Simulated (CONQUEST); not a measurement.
# Y (Fm-3m) in CONQUEST: single point with LDA

Aim: the single point of Y with LDA.

Everything below comes from runs of CONQUEST 1.3. Logs are shortened: lines on timing, memory, paths and dates and some standing lists are left out, and cuts for length are marked.

## 1. The structure

The structure is cubic, space group Fm-3m (No. 225). Conventional cell: a = 5.104 Å, b = 5.104 Å, c = 5.104 Å, α = 90.00°, β = 90.00°, γ = 90.00°. Y (site symmetry m-3m) has 12 Y at 3.61 Å as nearest neighbours.

This isn't the form of Y at room conditions, which is hcp.

## 2. Single point, LDA, collinear spin, antiferromagnetic start

Contents of Conquest_input:

```
IO.Title Y
IO.Coordinates coords.dat
IO.FractionalAtomicCoords T
IO.Iprint 2
IO.Iprint_init 1
General.NumberOfSpecies 2
General.PseudopotentialType hamann
General.FunctionalType 2
General.DifferentFunctional T
AtomMove.TypeOfRun static
AtomMove.FullStress T
Grid.GridCutoff 120
DM.SolutionMethod diagon
Diag.MPMesh T
Diag.GammaCentred T
Diag.MPMeshX 6
Diag.MPMeshY 6
Diag.MPMeshZ 5
Diag.kT 0.00734986
minE.SCTolerance 1e-6
Diag.SmearingType 1
Diag.MPOrder 2
SC.MaxIters 100
IO.AtomChargeOutput T
Spin.SpinPolarised T
Spin.FixSpin F
SC.LinearMixingFactor 0.3
SC.MaxPulay 8
IO.DumpChargeDensity T
IO.DumpTotPot T
%block ChemicalSpeciesLabel
1 88.910 Y_1
2 88.910 Y_2
%endblock
%block Y_1
Atom.SpinNeUp 5.7500
Atom.SpinNeDn 5.2500
%endblock
%block Y_2
Atom.SpinNeUp 5.2500
Atom.SpinNeDn 5.7500
%endblock
```

Contents of coords.dat:

```
    6.8201356665     0.0000000000     0.0000000000
    0.0000000000     6.8201356665     0.0000000000
    0.0000000000     0.0000000000     9.6451283556
2
  0.0000000000   0.0000000000   0.0000000000 1 T T T
  0.5000000000   0.5000000000   0.5000000000 2 T T T
```

Potentials or basis: PseudoDojo NC LDA, DZP, grid cutoff 120 Ha.

Command:

```
$ Conquest
```

What it wrote:

```text
Simulation cell dimensions:     6.8201 a0 x     6.8201 a0 x     9.6451 a0

      Atomic coordinates (a0)
         Atom         X         Y         Z  Species
            1    0.0000    0.0000    0.0000        1
            2    3.4101    3.4101    4.8226        2

         Monkhorst-Pack mesh:   6 x   6 x   5 gamma-centred
        This calculation includes non-local pseudopotentials,
         with a maximum core radius of      8.83777598

    Job title: Y
    Job to be run: static calculation

    Ground state search:
      Support functions represented with PAO basis
      1:1 PAO to SF mapping
      Spin-polarised electrons; population difference free
      Solving for the K matrix using diagonalisation
      Using order  2 Methfessel-Paxton smearing

    Integration grid size:     36 x   36 x   48

    Integration grid spacing:  0.189 a0 x 0.189 a0 x 0.201 a0

    Number of species:  2
    --------------------------------------------------------
    |   #  mass (au)  Charge (e)  SF Rad (a0)  NSF  Label  |
    --------------------------------------------------------
    |   1     88.910      11.000        9.042   19  Y_1    |
    |   2     88.910      11.000        9.042   19  Y_2    |
    --------------------------------------------------------
          SCF tolerance:                 0.00000100
          SCF iterations:               100

WARNING: Functional not compatible with spin; reverting to LDA-PW92        2

    The functional used will be LSDA PW92

           radial cut-off to be used is taken to be max PAO cut-off radius for this species:    8.837776

           greatest ang. mom. for making density from PAOs:  2

           radial cut-off to be used is taken to be max PAO cut-off radius for this species:    8.837776

           greatest ang. mom. for making density from PAOs:  2
    Minimum blocs/proc is      972. Maximum blocs/proc is      972
    set_atom_dens: In set_atomic_density, electrons (spin=1):      11.000000000000
    set_atom_dens: In set_atomic_density, electrons (spin=2):      11.000000000000
 matrix_size & matrix_size_padH =           38          38

    Screened ion int: energy:     -59.237030953924 Ha

    new_SC_potl: Starting.  Tolerance:  0.10000E-05

    PulayMixSC: Starting Pulay mixing, A_up =  0.300 A_dn =  0.300
    PulayMixSC: Spin populations are to be relaxed.
          Harris-Foulkes Energy            :       -81.697802007815383 Ha
          GroundState Energy (kT --> 0)    :       -81.697863723828220 Ha
          Free Energy (E-TS)               :       -81.697884295832495 Ha
          DFT Total Energy                 :       -81.693658847947816 Ha
          Total number of electrons        :        22.000000000000181
          Number of electrons spin up      :        10.999999999999927
          Number of electrons spin down    :        11.000000000000254
          Spin polarisation (NeUP - NeDN)  :        -0.000000000000327
    PulayMixSC: Pulay iteration     1 residual:              0.32904E-02
          Harris-Foulkes Energy            :       -81.696106876845704 Ha
          GroundState Energy (kT --> 0)    :       -81.696117278903628 Ha
          Free Energy (E-TS)               :       -81.696120746256270 Ha
          DFT Total Energy                 :       -81.695453946864035 Ha
          Total number of electrons        :        22.000029522094799
          Number of electrons spin up      :        11.000014761047332
          Number of electrons spin down    :        11.000014761047465
          Spin polarisation (NeUP - NeDN)  :        -0.000000000000133
    PulayMixSC: Pulay iteration     2 residual:              0.22688E-02
          Harris-Foulkes Energy            :       -81.696481450104869 Ha
          GroundState Energy (kT --> 0)    :       -81.696405656363609 Ha
          Free Energy (E-TS)               :       -81.696380391783194 Ha
          DFT Total Energy                 :       -81.696232015151509 Ha
          Total number of electrons        :        22.000090279621737
          Number of electrons spin up      :        11.000045139810680
          Number of electrons spin down    :        11.000045139811059
          Spin polarisation (NeUP - NeDN)  :        -0.000000000000378
    PulayMixSC: Pulay iteration     3 residual:              0.50381E-03
          Harris-Foulkes Energy            :       -81.696326471154720 Ha
          GroundState Energy (kT --> 0)    :       -81.696269983144632 Ha
          Free Energy (E-TS)               :       -81.696251153807935 Ha
          DFT Total Energy                 :       -81.696331859459733 Ha
          Total number of electrons        :        22.000099881635471
          Number of electrons spin up      :        11.000049940817737
          Number of electrons spin down    :        11.000049940817732
          Spin polarisation (NeUP - NeDN)  :         0.000000000000005
    PulayMixSC: Pulay iteration     4 residual:              0.69538E-04
          Harris-Foulkes Energy            :       -81.696331503329390 Ha
          GroundState Energy (kT --> 0)    :       -81.696274753546874 Ha
          Free Energy (E-TS)               :       -81.696255836952702 Ha
          DFT Total Energy                 :       -81.696333641211140 Ha
          Total number of electrons        :        22.000098106260008
          Number of electrons spin up      :        11.000049053130015
          Number of electrons spin down    :        11.000049053129993
          Spin polarisation (NeUP - NeDN)  :         0.000000000000021
    PulayMixSC: Pulay iteration     5 residual:              0.46056E-04
          Harris-Foulkes Energy            :       -81.696334204336651 Ha
          GroundState Energy (kT --> 0)    :       -81.696277988192932 Ha
          Free Energy (E-TS)               :       -81.696259249478373 Ha
          DFT Total Energy                 :       -81.696334234920727 Ha
          Total number of electrons        :        22.000096798981090
          Number of electrons spin up      :        11.000048399490545
          Number of electrons spin down    :        11.000048399490543
          Spin polarisation (NeUP - NeDN)  :         0.000000000000002
    PulayMixSC: Pulay iteration     6 residual:              0.78497E-05
          Harris-Foulkes Energy            :       -81.696334767980971 Ha
          GroundState Energy (kT --> 0)    :       -81.696278219998320 Ha
          Free Energy (E-TS)               :       -81.696259370670774 Ha
          DFT Total Energy                 :       -81.696334767634454 Ha
          Total number of electrons        :        22.000096339882283
          Number of electrons spin up      :        11.000048169941051
          Number of electrons spin down    :        11.000048169941232
          Spin polarisation (NeUP - NeDN)  :        -0.000000000000181
    PulayMixSC: Pulay iteration     7 residual:              0.11420E-05
          Harris-Foulkes Energy            :       -81.696334772934122 Ha
          GroundState Energy (kT --> 0)    :       -81.696278261296186 Ha
          Free Energy (E-TS)               :       -81.696259424083536 Ha
          DFT Total Energy                 :       -81.696334773185285 Ha
          Total number of electrons        :        22.000096716807299
          Number of electrons spin up      :        11.000048358403907
          Number of electrons spin down    :        11.000048358403392
          Spin polarisation (NeUP - NeDN)  :         0.000000000000515
    PulayMixSC: Pulay iteration     8 residual:              0.57274E-06
    PulayMixSC: Reached SCF tolerance of  0.57274E-06 after      8 iterations
      | Number of electrons (u/d)=        11.000048       11.000048
      |* band energy as 2Tr[K.H] =       -21.067414791720374 Ha
      |  screened ion-ion energy =       -59.237030953924027 Ha
      |  Ha correction           =         0.415826108228381 Ha
      |  XC correction           =        -1.807714645649915 Ha
      | GS Energy with kT -> 0   =       -81.696278261296186 Ha
      | Free Energy as E-TS      =       -81.696259424083536 Ha
      |* Harris-Foulkes energy   =       -81.696334772934122 Ha
      |* DFT total energy        =       -81.696334773185285 Ha
      |  estimated accuracy      =         0.000000000251163 Ha

    force: Forces on atoms (Ha/a0)
    force:  Atom   X              Y              Z
    force:     1  -0.0000000000   0.0000000000   0.0000000000
    force:     2  -0.0000000000  -0.0000000000  -0.0000000000

    force: Maximum force :        0.00000000(Ha/a0) on atom         1 in z direction
    force: Force Residual:        0.00000000 Ha/a0
    force: Total stress:          4.27485595     0.00000000     0.00000000 GPa
                             0.00000000     4.27485595     0.00000000
                             0.00000000     0.00000000     4.78007120
    force: Average pressure:     -4.44326103 GPa

    force: Finished force
    get_E_and_F: Change in energy during last step of electronic optimisation: -0.49532E-08

    BIBLIOGRAPHY: Please consider citing the following references in the conquest.bib file

    CONQUEST:         Bowler2002pt, Miyazaki2004, Nakata2020
    Basis:            Bowler2019
    DM:               Bowler:2006xr
    Pseudopotentials: Hamann2013, Bowler2019
    XC functional:    Perdew1992

    Warnings written to file Conquest_warnings; please check
```

It took 77 s on 1 thread of Intel Xeon Platinum 8488C (Sapphire Rapids), shared host; peak memory 0.8 GiB.

Results:

```yaml
Free_energy: -2223.0685 eV
Pressure: -4.4 GPa
Band_gap_on_the_k_mesh: none (metal or under the smearing width)
Net_moment: 0.00 μB per cell
```

Levels at points of the mesh, in eV from the Fermi level:
Spin up:
```tsv
k point	band 9	band 10	band 11	band 12	band 13	band 14
(0.00, 0.00, 0.00)	-4.73	-1.76	-0.90	1.66	1.66	1.67
```
Spin down:
| k point | band 7 | band 8 | band 9 | band 10 | band 11 | band 12 | band 13 | band 14 | band 15 | band 16 |
| --- | --- | --- | --- | --- | --- | --- | --- | --- | --- | --- |
| (0.00, 0.00, 0.00) | -22.39 | -22.39 | -4.73 | -1.76 | -0.90 | 1.66 | 1.66 | 1.67 | 2.07 | 3.60 |

Caveat: the box holds several primitive cells, so bands are folded and the points are those of the box's own zone; the basis of atomic orbitals isn't converged, which shifts pressures, moduli and gaps.
